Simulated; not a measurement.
# YSi₂Rh₂ on a mismatched substrate

The calculation used an electronic-structure code, DFT r2SCAN, scalar-relativistic, plane waves, PAW. (500 eV cutoff, 10×10×4 k-mesh, Gaussian smearing of 0.10 eV, no spin polarisation)

The relaxed crystal:

```yaml
crystal:
  lattice:
    - [4.04041, 0.00000, 0.00000]
    - [0.00000, 4.04041, 0.00000]
    - [0.00000, 0.00000, 9.95444]
  atoms:
    - { symbol: Y, position: [0.00000, 0.00000, 0.00000] }
    - { symbol: Y, position: [0.50000, 0.50000, 0.50000] }
    - { symbol: Si, position: [0.00000, 0.00000, 0.37740] }
    - { symbol: Si, position: [0.50000, 0.50000, 0.12260] }
    - { symbol: Si, position: [0.50000, 0.50000, 0.87740] }
    - { symbol: Si, position: [0.00000, 0.00000, 0.62260] }
    - { symbol: Rh, position: [0.00000, 0.50000, 0.25000] }
    - { symbol: Rh, position: [0.50000, 0.00000, 0.25000] }
    - { symbol: Rh, position: [0.50000, 0.00000, 0.75000] }
    - { symbol: Rh, position: [0.00000, 0.50000, 0.75000] }
```

The a-b plane is strained alike in both directions, as on a substrate, while c and the atoms relax within the symmetry that the strain leaves. Stress is positive in compression; energies are free energies at the smearing used, per atom. In a metal the modulus and the response of c depend on the k mesh and the smearing, and in simple metals such as Al they can be off by tens of per cent.

| strain (%) | c (Å) | σ in plane (GPa) | ΔE (meV/atom) |
| --- | --- | --- | --- |
| -1.0 | 10.0267 | 3.52 | 3.57 |
| +0.0 | 9.9544 | 0.00 | 0.00 |
| +1.0 | 9.8757 | -3.03 | 3.01 |

**Question.** Get the biaxial modulus twice, from the stresses and from the energies of the innermost pair.

**Answer.** From stress: M = −Δσ/Δε = (3.52 − (-3.03)) / 0.020 = 327 GPa. Two in-plane directions each store σε/2, so the energy density is Mε²: M = (mean ΔE)/(V ε²) = 3.29 meV / (16.251 Å³ × 0.010²) × 0.16022 GPa Å³/meV = 324 GPa. The two agree.

**Question.** How does c respond, and up to what thickness can a film with 1 % or 2 % misfit stay coherent on a thick substrate?

**Answer.** c answers with ε_c = −0.76 ε. In an isotropic solid that ratio is 2ν/(1 − ν), so ν = r/(2 + r) = 0.27. A film of thickness h stores Mε²h per area, 32.7 mJ/m² per nm at 1 %. The Matthews–Blakeslee balance for pure edge misfit dislocations, h = b/(8πf(1 + ν)) × (ln(h/b) + 1), with b taken as the in-plane vector a = 4.04 Å, solved by iteration, gives 4.2 nm at f = 1 % and 1.4 nm at 2 %. This is an isotropic estimate in which the moduli cancel; the real Burgers vector, glide system, anisotropy and slow kinetics can shift it by a factor of a few, mostly upward.

Cost: 3 runs of about 20 core-minutes in all, on Arm Neoverse N1 (shared hosts).